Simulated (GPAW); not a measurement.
TiAu:

```xyz
4
Lattice="3.3223 0.0000 0.0000 0.0000 3.3223 0.0000 0.0000 0.0000 6.1029" Properties=species:S:1:pos:R:3 pbc="T T T"
Au    1.6611    0.0000    3.9038
Au    0.0000    1.6611    2.1992
Ti    1.6611    0.0000    0.8270
Ti    0.0000    1.6611    5.2760
```

Measurements of this composition are mostly on another form, of space group No. 51.

| Item | Value |
| --- | --- |
| Program | GPAW 26.7.0 |
| Task | relaxation of cell and atoms |
| Functional | PBEsol |
| Dispersion | D3 |
| Potentials or basis | PAW data sets generated in the run's folder for this functional |
| Cutoff | 600 eV |
| Basis | pw |
| k mesh | 6 × 6 × 3 |
| Occupations | fermi-dirac, width 0.05 eV |
| Spin | no spin polarisation |

At the start: pressure -7.4 GPa; volume 16.84 Å³/atom.

Question: Where does the relaxation end?

Answer: Over 6 steps the energy falls by 18.6 meV/atom and the volume is 16.00 Å³/atom (-5.0 %); space group P4/nmm (No. 129, to 0.05 Å).

Step by step:
```tsv
step	energy change (eV)	largest force (eV/Å)	pressure (GPa)	volume (Å³)
1	0.0000	0.1029	-7.43	67.36
2	-0.0230	0.1052	-6.33	66.80
3	-0.0729	0.0876	0.63	63.79
4	-0.0741	0.0672	0.02	64.01
5	-0.0742	0.0443	-0.05	64.03
6	-0.0742	0.0025	-0.03	64.01
```

Final structure:
```cif
data_structure
_symmetry_space_group_name_H-M 'P 1'
_symmetry_Int_Tables_number 1
_cell_length_a 3.2680
_cell_length_b 3.2680
_cell_length_c 5.9940
_cell_angle_alpha 90.000
_cell_angle_beta 90.000
_cell_angle_gamma 90.000
_cell_volume 64.01
loop_
_atom_site_label
_atom_site_type_symbol
_atom_site_fract_x
_atom_site_fract_y
_atom_site_fract_z
_atom_site_occupancy
Au1 Au 0.50000 0.00000 0.64039 1
Au2 Au 0.00000 0.50000 0.35961 1
Ti1 Ti 0.50000 0.00000 0.13297 1
Ti2 Ti 0.00000 0.50000 0.86703 1
```

Caveat: with these Cu and Au data sets, volumes or pressures lay over 1.5 % or 2 GPa off other programs in two to four cells of ten; the real-space grid changes only in steps as the cell moves; pairwise dispersion overbinds metals, which lowers pressure and volume.

The PBEsol+D3 cell relaxation behind this (4 atoms in its input) took 2.6 min on one thread of Arm Neoverse V2. The host was shared with other jobs.
